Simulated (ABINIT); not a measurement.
BaF2 (Frankdicksonite):

```
Ba F
1.0
     0.00000    3.10005    3.10005
     3.10005    0.00000    3.10005
     3.10005    3.10005    0.00000
Ba F
1 2
Direct
  0.00000 0.00000 0.00000
  0.75000 0.75000 0.75000
  0.25000 0.25000 0.25000
```

Base run:

- Program: ABINIT 10.8.3 (patched build)
- Functional: AM05
- Potentials or basis: JTH PAW PBE v2.0
- Cutoff: 626 eV
- k mesh: 8 × 8 × 8
- Occupations: fermi-dirac, width 0.05 eV
- Spin: no spin polarisation

Its results: band gap on the k mesh 6.86 eV, indirect (least direct gap 6.94 eV); pressure 0.3 GPa.

**Question.** After a change of settings the same cell gave: band gap on the k mesh 6.64 eV, indirect (least direct gap 6.73 eV); pressure 3.2 GPa. Which change was it?
A. functional from AM05 to revPBE
B. functional from AM05 to rPW86PBE
C. functional from AM05 to BP86
D. functional from AM05 to PBEsol; potentials or basis from JTH PAW PBE v2.0 to PseudoDojo NC SR PBEsol v0.4.1 standard; cutoff from 626 eV to 1143 eV

**Answer.** B.

Caveats: this set's barium file shifts pressures by 1.5 GPa and gaps by 0.1 eV against other sets; the PAW data sets were made with another functional, which shifts forces and pressure a little; spin-orbit coupling is left out, which moves the levels of the heavy elements.

Wall times with 3 atoms in the input: PBEsol single point, 54 s; rPW86PBE band structure, 81 s; AM05 band structure, 90 s; revPBE band structure, 1.8 min; BP86 band structure, 2 min; PBEsol band structure, 3.9 min. They ran on one thread of Arm Neoverse V2. Launch command: `abinit run.abi > log 2>&1`. Each time covers all that its run computed. The hosts were shared with other jobs.
